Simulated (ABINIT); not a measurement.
# HfS2 (P-3m1) in ABINIT: a series of runs, part 2 of 2

ABINIT 10.8.3 (patched build). The steps go on from the part before.

**4. Band structure, HCTH407**

Input file run.abi:

```
ndtset 2

pp_dirpath "./"
pseudos "Hf.GGA_PBE-JTH.xml, S.GGA_PBE-JTH.xml"

acell 6.8779684858 6.8779684858 11.4433545989
rprim
     1.0000000000     0.0000000000     0.0000000000
    -0.5000000000     0.8660254038     0.0000000000
     0.0000000000     0.0000000000     1.0000000000
ntypat 2
znucl 72 16
natom 3
typat 1 2 2
xred
     0.0000000000     0.0000000000     0.0000000000
     0.3333333333     0.6666666667     0.2360479500
     0.6666666667     0.3333333333     0.7639520500

ecut 544.227725 eV
pawecutdg 40.0

ixc 27

occopt 3
tsmear 0.05 eV

nstep 100

iomode 3
prtwf 0
prteig 0
prtebands 0
enunit 1
prtden1 1

kptopt1 1
ngkpt1 8 8 5
nshiftk1 1
shiftk1 0.0 0.0 0.0
nband1 16
tolvrs1 1.0e-9

iscf2 -2
getden2 1
nband2 20
nbdbuf2 2
tolwfr2 1.0e-12
kptopt2 -7
ndivsm2 6
prteig2 1
prtvol2 -3
kptbounds2
     0.0000000000     0.0000000000     0.0000000000
     0.5000000000     0.0000000000     0.0000000000
     0.3333333333     0.3333333333     0.0000000000
     0.0000000000     0.0000000000     0.0000000000
     0.0000000000     0.0000000000     0.5000000000
     0.5000000000     0.0000000000     0.5000000000
     0.3333333333     0.3333333333     0.5000000000
     0.0000000000     0.0000000000     0.5000000000
```

Potentials or basis: JTH PAW PBE v2.0.

Command:

```console
abinit run.abi > log 2>&1
```

run.abo:

```text
.Version 10.8.3 of ABINIT
 DATASET    1 : space group P-3 m 1 (#164); Bravais hP (primitive hexag.)
================================================================================
 Values of the parameters that define the memory need for DATASET  1.
     intxc =       0    ionmov =       0      iscf =       7    lmnmax =      18
     lnmax =       6     mgfft =      48  mpssoang =       3    mqgrid =    3258
     natom =       3  nloc_mem =       2    nspden =       1   nspinor =       1
    nsppol =       1      nsym =      12    n1xccc =       1    ntypat =       2
    occopt =       3   xclevel =       2
       mpw =        2020          nfft =       43200          nkpt =          40
 PAW method is used; the additional fine FFT grid is defined by:
   mgfftf=        72    nfftf =    115200
================================================================================
================================================================================

 DATASET    2 : space group P-3 m 1 (#164); Bravais hP (primitive hexag.)
================================================================================
 Values of the parameters that define the memory need for DATASET  2.
     intxc =       0    ionmov =       0      iscf =      -2    lmnmax =      18
     lnmax =       6     mgfft =      48  mpssoang =       3    mqgrid =    3258
     natom =       3  nloc_mem =       2    nspden =       1   nspinor =       1
[... 959 lines left out ...]
 kpt#   5, nband= 20, wtk=  1.00000, kpt=  0.1667  0.0000  0.0000 (reduced coord)
[... 253 lines left out ...]
  -1.66305   -0.10343   -0.00689    0.35330    3.26194    3.34314    4.46815    6.15186
   6.56705    8.61268    9.07021   10.46727
 kpt#  69, nband= 20, wtk=  1.00000, kpt=  0.0513  0.0513  0.5000 (reduced coord)
 -62.03874  -30.36335  -30.26866  -30.25873  -11.71698  -10.62643   -2.49259   -1.99801
  -1.70445   -0.21866    0.31781    0.58390    3.15060    3.23870    4.23379    6.37933
   6.68050    8.15149    8.89528   10.65451
 kpt#  70, nband= 20, wtk=  1.00000, kpt=  0.0256  0.0256  0.5000 (reduced coord)
 -62.03905  -30.36519  -30.25903  -30.25644  -11.78177  -10.62420   -2.55066   -1.82399
  -1.73598   -0.41346    0.66058    0.74278    3.07126    3.10937    4.07659    6.63572
   6.74855    7.78865    8.77199   10.87667
 kpt#  71, nband= 20, wtk=  1.00000, kpt=  0.0000  0.0000  0.5000 (reduced coord)
 -62.03915  -30.36580  -30.25567  -30.25567  -11.80375  -10.62340   -2.57093   -1.74749
  -1.74749   -0.49846    0.79974    0.79974    3.04252    3.04252    4.02383    6.77077
   6.77077    7.62601    8.72904   10.80614

== END DATASET(S) ==============================================================
================================================================================

 -outvars: echo values of variables after computation  --------
            acell      6.8779684858E+00  6.8779684858E+00  1.1443354599E+01 Bohr
           etotal1    -7.1277801913E+01
            fcart1    -5.2198460029E-29 -3.0136794949E-29 -0.0000000000E+00
                       1.0439692006E-28  6.0273589897E-29 -5.1505997794E-03
                      -5.2198460029E-29 -3.0136794949E-29  5.1505997794E-03
            rprim      1.0000000000E+00  0.0000000000E+00  0.0000000000E+00
                      -5.0000000000E-01  8.6602540380E-01  0.0000000000E+00
                       0.0000000000E+00  0.0000000000E+00  1.0000000000E+00
           strten1    -5.5505437785E-05 -5.5505438173E-05 -7.1073735100E-05
                       0.0000000000E+00  0.0000000000E+00  0.0000000000E+00
           xangst      0.0000000000E+00  0.0000000000E+00  0.0000000000E+00
                       1.0173469168E-16  2.1013610927E+00  1.4294031062E+00
                       1.8198320888E+00  1.0506805463E+00  4.6261593597E+00
             xred      0.0000000000E+00  0.0000000000E+00  0.0000000000E+00
                       3.3333333333E-01  6.6666666667E-01  2.3604795000E-01
                       6.6666666667E-01  3.3333333333E-01  7.6395205000E-01
 Calculation completed.
```

What came out:

```yaml
Free_energy: -1939.5678 eV
Pressure: 1.8 GPa
Largest_force: 0.265 eV/Å
Band_gap_on_the_k_mesh: 1.40 eV, indirect (least direct gap 2.09 eV)
Band_gap_along_the_path: 1.38 eV, indirect (least direct gap 2.12 eV)
Valence_electrons_inside_the_program's_atomic_spheres: Hf 9.42; S 3.67
```

Forces on the atoms (eV/Å):
```
Hf   0.000  0.000  0.000
S    0.000  0.000 -0.265
S    0.000  0.000  0.265
```

Levels at the corners of the path, in eV from the valence-band top:
```tsv
point	band 9	band 10	band 11	band 12	band 13	band 14	band 15	band 16
Γ	-2.71	-0.05	-0.05	-0.05	2.13	2.13	2.84	5.56
M	-2.40	-2.27	-1.64	-1.20	1.51	4.07	4.13	6.37
K	-3.28	-1.95	-1.95	-1.56	2.77	3.79	3.79	5.79
Γ	-2.71	-0.05	-0.05	-0.05	2.13	2.13	2.84	5.56
A	-2.68	-1.43	-0.14	-0.14	2.11	2.11	3.09	5.84
L	-2.50	-2.19	-1.04	-0.88	1.38	4.06	4.16	5.99
H	-3.41	-1.91	-1.73	-1.73	2.90	3.56	3.56	6.24
A	-2.68	-1.43	-0.14	-0.14	2.11	2.11	3.09	5.84
```

Caveat: the PAW data sets were made with another functional, which shifts forces and pressure a little; spin-orbit coupling is left out, which moves the levels of the heavy elements.

**5. The runs side by side**

```tsv
level	potentials or basis	cutoff (eV)	fine-grid cutoff	gap on the mesh (eV)	pressure (GPa)	largest force (eV/Å)
LDA-Teter	JTH PAW LDA v2.0	544	1088.46 eV	1.06	-4.2	0.26
PBE	SPMS NC PBE v1.0	626	-	1.23	1.7	0.20
HCTH407	JTH PAW PBE v2.0	544	1088.46 eV	1.40	1.8	0.26
```

Alike in all rows: task band structure; no spin polarisation; cell as given; k mesh 8 × 8 × 5; smearing fermi-dirac 0.05 eV.

Caveats: spin-orbit coupling is left out, which moves the levels of the heavy elements; this functional lacks dispersion, which binds the layers, so the pressure and a relaxed spacing across them are unreliable (some runs); the PAW data sets were made with another functional, which shifts forces and pressure a little (some runs).

Total energies depend on the potentials used, so only differences within one code and one set of settings carry meaning.

**6. Against experiment**

Step 2. A measured gap of HfS2 is 1.96 eV (indirect; quoted in “Stress-Tuned Optical Transitions in Layered 1T-MX2 (M= Hf, Zr, Sn; X= S, Se) Crystals”, 2022, arxiv:2210.12074); the calculated 1.04 eV misses it by -0.92 eV. Spin-orbit coupling on Hf is left out. The value is that of LDA-Teter, without temperature or zero-point motion. Semilocal functionals fall short of measured gaps as a rule. The cell is a database's relaxed one, not the measured one, which moves gaps too.

Step 3. Against the measured gap of HfS2, 1.96 eV (indirect; quoted in “Stress-Tuned Optical Transitions in Layered 1T-MX2 (M=Hf, Zr, Sn; X=S, Se) Crystals”, 2022, pmc:9565717), the calculated 1.21 eV is off by -0.75 eV. Spin-orbit coupling on Hf is left out. The value is that of PBE, without temperature or zero-point motion. Semilocal functionals fall short of measured gaps as a rule. The cell is a database's relaxed one, not the measured one, which moves gaps too.

Step 4. A measured gap of HfS2 is 1.96 eV (indirect; quoted in “Stress-Tuned Optical Transitions in Layered 1T-MX2 (M= Hf, Zr, Sn; X= S, Se) Crystals”, 2022, arxiv:2210.12074); the calculated 1.38 eV misses it by -0.58 eV. Spin-orbit coupling on Hf is left out. The value is that of HCTH407, without temperature or zero-point motion. The cell is a database's relaxed one, not the measured one, which moves gaps too.
